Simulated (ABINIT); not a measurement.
Crystal: BW.

```xyz
4
Lattice="1.5809 -4.2411 0.0000 1.5809 4.2411 0.0000 0.0000 0.0000 3.0951" Properties=species:S:1:pos:R:3 pbc="T T T"
W     1.5809    3.0145    0.7738
W     1.5809   -3.0145    2.3213
B     1.5809    0.5176    0.7738
B     1.5809   -0.5176    2.3213
```

The cell comes from a database or a generator and needn't be the stable form of this composition.

Base run:

```yaml
Program: ABINIT 10.8.3 (patched build)
Functional: PBEsol
Potentials_or_basis: PseudoDojo NC SR PBEsol v0.4.1 standard
Cutoff: 925 eV
k_mesh: 7 × 7 × 7
Occupations: fermi-dirac, width 0.05 eV
Spin: no spin polarisation
```

Its results: band gap on the k mesh none (metal or under the smearing width); pressure -3.5 GPa; largest force 0.142 eV/Å.

Task: The run is repeated on the same cell with these changes: functional from PBEsol to LDA; potentials or basis from PseudoDojo NC SR PBEsol v0.4.1 standard to PseudoDojo NC SR LDA v0.4.1 standard; cutoff from 925 eV to 816 eV. What comes out?

Result: Band gap on the k mesh none (metal or under the smearing width); pressure -11.2 GPa; largest force 0.099 eV/Å.

Not every run made on this cell is shown here.

Wall-clock times with 4 atoms in the input: LDA single point, 1.9 min; PBEsol single point, 2.9 min. They ran on one thread of Arm Neoverse V2. Launch command: `abinit run.abi > log 2>&1`. This isn't a like-for-like benchmark. The hosts were shared with other jobs.
